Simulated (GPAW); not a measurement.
SnAs:

```
Sn As
1.0
     0.00000    2.84050    2.84050
     2.84050    0.00000    2.84050
     2.84050    2.84050    0.00000
Sn As
1 1
Cartesian
  0.0000 0.0000 0.0000
  2.8405 2.8405 2.8405
```

```yaml
Program: GPAW 26.7.0
Task: relaxation of cell and atoms
Functional: BLYP
Dispersion: D4
Potentials_or_basis: PAW data sets generated in the run's folder for this functional
Cutoff: 600 eV
Basis: pw
k_mesh: 8 × 8 × 8
Occupations: fermi-dirac, width 0.05 eV
Spin: no spin polarisation
```

At the start: pressure 4.0 GPa; volume 22.92 Å³/atom.

Task: Where does the relaxation end?

Result: Over 3 steps the energy falls by 15.3 meV/atom and the volume is 24.14 Å³/atom (+5.3 %); space group Fm-3m (No. 225, to 0.05 Å).

The path:
| step | energy change (eV) | largest force (eV/Å) | pressure (GPa) | volume (Å³) |
| --- | --- | --- | --- | --- |
| 1 | 0.0000 | 0.0000 | 3.97 | 45.84 |
| 2 | -0.0123 | 0.0000 | 3.00 | 46.40 |
| 3 | -0.0305 | 0.0000 | 0.16 | 48.28 |

Final structure:
```cif
data_structure
_symmetry_space_group_name_H-M 'P 1'
_symmetry_Int_Tables_number 1
_cell_length_a 4.0871
_cell_length_b 4.0871
_cell_length_c 4.0871
_cell_angle_alpha 60.000
_cell_angle_beta 60.000
_cell_angle_gamma 60.000
_cell_volume 48.28
loop_
_atom_site_label
_atom_site_type_symbol
_atom_site_fract_x
_atom_site_fract_y
_atom_site_fract_z
_atom_site_occupancy
Sn1 Sn 0.00000 0.00000 0.00000 1
As1 As 0.50000 0.50000 0.50000 1
```

Caveat: the real-space grid changes only in steps as the cell moves; pairwise dispersion overbinds metals, which lowers pressure and volume.

The BLYP+D4 cell relaxation behind this (2 atoms in its input) took 85 s on one thread of Arm Neoverse V1. The host was shared, so the time is rough.
